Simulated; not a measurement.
# CuCl: equation of state

One table from this session's results is given with a row withheld; the runs are named, their logs left out.

Program: an electronic-structure code. Level of theory: DFT LDA, scalar-relativistic. These are calculated values, not measurements.

### The structure to begin with

It takes space group F-43m (No. 216, cubic). The conventional cell has a = 5.420 Å, b = 5.420 Å, c = 5.420 Å, α = 90.00°, β = 90.00°, γ = 90.00°. Around Cu (site symmetry -43m) lie 4 Cl at 2.35 Å. Cl (site symmetry -43m) has 4 Cu at 2.35 Å as nearest neighbours.

Structure file:

```xyz
2
Lattice="0.0000 2.7101 2.7101 2.7101 0.0000 2.7101 2.7101 2.7101 0.0000" Properties=species:S:1:pos:R:3 pbc="T T T"
Cu    0.0000    0.0000    0.0000
Cl    4.0652    4.0652    4.0652
```

Atoms are numbered in the order of the input: Cu1, Cl2.

Set-up of the first run:

File input.yaml:

```yaml
crystal:
  lattice:
    - [0.0, 2.6734725371, 2.6734725371]
    - [2.6734725371, 0.0, 2.6734725371]
    - [2.6734725371, 2.6734725371, 0.0]
  atoms:
    - { symbol: Cu, position: [0.0, 0.0, 0.0] }
    - { symbol: Cl, position: [0.75, 0.75, 0.75] }
kpoints:
  mp_grid: { grid: [13, 13, 13] }
  band_path:
    path:
      - [0.0, 0.0, 0.0]
      - [-0.5, -0.5, 0.0]
      - [-0.375, -0.375, 0.25]
      - [-0.375, 0.0, 0.375]
      - [0.0, 0.0, 0.0]
      - [0.0, 0.0, 0.5]
      - [-0.5, -0.25, 0.25]
      - [-0.5, -0.5, 0.0]
    npoints: 5
scf:
  occupations: { method: fermi_dirac, width: 0.05 }
hamiltonian:
  xc: lda
  pseudopotentials: { kind: all_electron, lapw: { basis_error: 0.00025 } }
output:
  forces: true
  stress: true
  eigenvalues: true
```

The run is started by

```bash
dft run input.yaml --threads 1 --pin off --max-ram 3072MiB --backend cpu --events-out ev --progress --plain --runs-dir out
```

Among the steps run: Volume × 0.96, LAPW; Volume × 0.96, PAW; Volume × 0.96, crystal datasets; Volume × 0.99, LAPW; Volume × 0.99, PAW; Volume × 0.99, crystal datasets; Volume × 1.02, LAPW; Volume × 1.02, PAW; Volume × 1.02, crystal datasets; Volume × 1.06, LAPW; Volume × 1.06, PAW; Volume × 1.06, crystal datasets.

One of the session's tables, all rows but one given; the rest of the session is left out.

It belongs to the step «The equation of state». 

```
          method  volume (Å³/atom)  pressure (GPa)  gap on the k mesh (eV)
            LAPW            19.109           -4.80                    0.47
            LAPW            19.706           -6.17                    0.41
            LAPW            20.303           -7.28                    0.36
            LAPW            21.099           -8.43                    0.29
             PAW            19.109           -4.82                    0.46
             PAW            19.706           -6.19                    0.40
             PAW            20.303               ?                       ?
             PAW            21.099           -8.44                    0.29
crystal datasets            19.109           -4.80                    0.47
crystal datasets            19.706           -6.17                    0.41
crystal datasets            20.303           -7.28                    0.36
crystal datasets            21.099           -8.43                    0.29
```

Q: Estimate the row for PAW, 20.303 from the others.

**Answer.** pressure (GPa): -7.30; gap on the k mesh (eV): 0.35. In the column «pressure (GPa)» it lies between crystal datasets, 21.099 (-8.43) and LAPW, 20.303 (-7.28).

To keep in mind: Warnings in the runs' records: crystal datasets made.

Timing: 12 timed runs behind this (inputs of 2 atoms) took 3.1 to 18 s of wall time each (median 10 s), on one thread of Intel Xeon 6975P-C (Granite Rapids). The hosts were shared, so the times are rough. The program was a development build.
